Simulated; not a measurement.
Crystal: CsGeBr3.

```
Cs Br Ge
1.0
     5.53333    0.00000    0.00000
     0.00000    5.53333    0.00000
     0.00000    0.00000    5.53333
Cs Br Ge
1 3 1
Direct
  0.00000 0.00000 0.00000
  0.00000 0.50000 0.50000
  0.50000 0.00000 0.50000
  0.50000 0.50000 0.00000
  0.50000 0.50000 0.50000
```

The cell comes from a database or a generator and needn't be the stable form of this composition.

| Item | Value |
| --- | --- |
| Program | unnamed code |
| Task | single point |
| Functional | PBE |
| Potentials or basis | built-in PAW |
| Cutoff | 420 eV (not typed: the program's choice for these potentials) |
| k mesh | 5 × 5 × 5 |
| Occupations | fermi-dirac, width 0.05 eV |
| Spin | no spin polarisation |

On this cell: pressure 0.9 GPa; largest force zero by symmetry; band gap on the k mesh 2.08 eV, direct.

The same run follows on a disturbed copy (atoms moved at random, drawn with an rms of 0.05 Å):

```
CELL_PARAMETERS angstrom
5.53333 0.00000 0.00000
0.00000 5.53333 0.00000
0.00000 0.00000 5.53333
ATOMIC_POSITIONS crystal
Cs 0.00876 0.00730 0.99750
Br 0.99996 0.49260 0.50209
Br 0.50292 0.00117 0.50038
Br 0.49579 0.48891 0.99115
Ge 0.49608 0.50342 0.51267
```

Question: What changes?

Answer: The energy moves by +0.7 meV/atom; pressure 1.0 GPa; largest force 0.089 eV/Å; band gap on the k mesh 2.05 eV, direct.

Forces on the atoms (eV/Å):
```
Cs  -0.039 -0.053  0.019
Br   0.019  0.063 -0.030
Br  -0.005 -0.079 -0.022
Br   0.030  0.082 -0.016
Ge  -0.006 -0.013  0.049
```

Stress tensor (GPa, compression positive):
```
0.96 0.01 0.00
0.01 0.95 0.04
0.00 0.04 1.10
```

Caveats: odd divisions of the mesh miss points on the zone boundary, where band edges often lie, so the gap on the mesh can be too wide; spin-orbit coupling is left out, which moves the levels of the heavy elements.

A k mesh can miss the band edges.

Timing: of two timed runs behind this (PBE single point; inputs of 5 atoms), the shorter took 2.7 s of wall time and the longer 16 s, on 2 threads of Intel Xeon Platinum 8259CL (Skylake/Cascade Lake). Launch command: `dft run input.yaml --threads 2 --pin off --max-ram 5120MiB --backend cpu --events-out ev --progress --plain --runs-dir out`. The hosts were shared with other jobs. The program was a development build.
